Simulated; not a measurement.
Convergence test, Ga2AsP

These are results of an electronic-structure code, DFT PBE, scalar-relativistic, plane waves, PAW, not measurements.

```cif
data_structure
_symmetry_space_group_name_H-M 'P 1'
_symmetry_Int_Tables_number 1
_cell_length_a 6.8066
_cell_length_b 6.8066
_cell_length_c 6.8066
_cell_angle_alpha 33.561
_cell_angle_beta 33.561
_cell_angle_gamma 33.561
_cell_volume 85.84
loop_
_atom_site_label
_atom_site_type_symbol
_atom_site_fract_x
_atom_site_fract_y
_atom_site_fract_z
_atom_site_occupancy
Ga1 Ga 0.99756 0.99756 0.99756 1
Ga2 Ga 0.50249 0.50249 0.50249 1
P1 P 0.62502 0.62502 0.62502 1
As1 As 0.12493 0.12493 0.12493 1
```

```
plane-wave cutoff : 420 eV
Γ-centred k-mesh  : 12×12×12
spin treatment    : unpolarised
```

The atoms are held and the occupation rule is swept. Energies are extrapolated to zero smearing and count from the reference run, 12×12×12 Γ-centred mesh, Gaussian smearing 0.02 eV. The cell isn't necessarily relaxed at this level. Pressure is positive in compression.

```tsv
rule, width (eV)	ΔE (meV/atom)	ΔF, free energy (meV/atom)	P (GPa)	largest change of a force component (eV/Å)	gap on mesh (eV)	width that the program used (eV)
Gaussian 0.02	0.00	0.00	2.66	0.000	0.997	0.02
Gaussian 0.060000000000000005	0.00	0.00	2.66	0.000	0.997	0.06
Gaussian 0.41000000000000003	?	?	?	?	?	?
Fermi–Dirac 0.41000000000000003	?	?	?	?	?	?
cold 0.060000000000000005	0.00	0.00	2.66	0.000	0.997	0.06
cold 0.11	0.00	0.00	2.66	0.000	0.997	0.11
cold 0.41000000000000003	?	?	?	?	?	?
tetrahedron	0.00	0.00	2.66	0.000	0.997	0.1
fixed	0.00	0.00	2.66	0.000	0.997	0
```

(1) Fill in the withheld rows.

Answers

(1) The withheld rows:

```csv
"rule, width (eV)",ΔE (meV/atom),"ΔF, free energy (meV/atom)",P (GPa),largest change of a force component (eV/Å),gap on mesh (eV),width that the program used (eV)
Gaussian 0.41000000000000003,0.08,-0.03,2.67,0.001,0.998,0.41
Fermi–Dirac 0.41000000000000003,16.3,-14.1,2.93,0.071,1.030,0.41
cold 0.41000000000000003,0.00,0.00,2.66,0.000,0.997,0.163
```

Run times: 9 timed runs behind this (PBE single point; inputs of 4 atoms) took 11 to 79 s of wall time each (median 12 s), on one thread of AMD EPYC 9R45 (Zen 5) or Arm Neoverse V1. Launch command: `dft run input.yaml --threads 1 --pin off --max-ram 2560MiB --backend cpu --events-out ev --progress --plain --runs-dir out`. The hosts were shared, so the times are rough. The program was a development build.
